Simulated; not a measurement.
NiPt under changes of volume

One of the cells (13.139 Å³/atom); the others are scaled copies at fixed shape and fractional positions:

```
Pt Ni
1.0
     2.70994    0.00000    0.00000
     0.00000    2.70994    0.00000
     0.00000    0.00000    3.57832
Pt Ni
1 1
Cartesian
  0.0000 0.0000 0.0000
  1.3550 1.3550 1.7892
```

The cell comes from a database or a generator and needn't be the stable form of this composition.

| Item | Value |
| --- | --- |
| Program | unnamed code |
| Functional | r2SCAN |
| Potentials or basis | built-in PAW |
| Cutoff | 500 eV (not typed: the program's choice for these potentials) |
| k mesh | 10 × 10 × 8 |
| Occupations | fermi-dirac, width 0.05 eV |
| Spin | collinear spin, ferromagnetic start |
| Starting moments | [0.0, 1.0] μB |

| volume (Å³/atom) | energy over the lowest point (meV/atom) | pressure (GPa) | moment (μB per cell) |
| --- | --- | --- | --- |
| 12.351 | 37.73 | 16.6 | 1.26 |
| 12.614 | 15.89 | 10.3 | 1.30 |
| 12.876 | 3.66 | 4.8 | 1.34 |
| 13.139 | 0.00 | -0.2 | 1.36 |
| 13.402 | 3.96 | -4.5 | 1.39 |
| 13.665 | ? | ? | ? |

**Question.** What does the run at 13.665 Å³/atom give?

**Answer.** Energy over the lowest point 14.67 meV/atom; pressure -8.4 GPa; moment 1.41 μB per cell.

Worked out: A Birch-Murnaghan fit of order 3 (a polynomial in V^(-2/3)) to the other rows has its minimum at 13.13 Å³/atom with B0 = V·E''(V) = 234 GPa and B' = 4.7 at fixed shape and positions, which overstates the stiffness. It gives 14.77 meV/atom at 13.665 Å³/atom, against the run's 14.67, and -dE/dV = -8.5 GPa, against -8.4. A parabola through the other rows of the moment, of slope 0.0564 μB per Å³/atom there, extrapolates to 1.41 μB, against the run's 1.41.

Energies are extrapolated to zero smearing.

Caveats: the magnetic or orbital state may not be the lowest; the PAW data sets come from PBE, with cores solved anew for the run's functional, which leaves a small shift of forces and pressure.

Time and hardware: 6 timed runs behind this (r2SCAN single point; inputs of 2 atoms) took 18 to 31 s of wall time each (median 21 s), on 2 threads of AMD EPYC 7R43 (Zen 3). Launch command: `dft run input.yaml --threads 2 --pin off --max-ram 5632MiB --backend cpu --events-out ev --progress --plain --runs-dir out`. The hosts were shared, so the times are rough. The program was a development build.
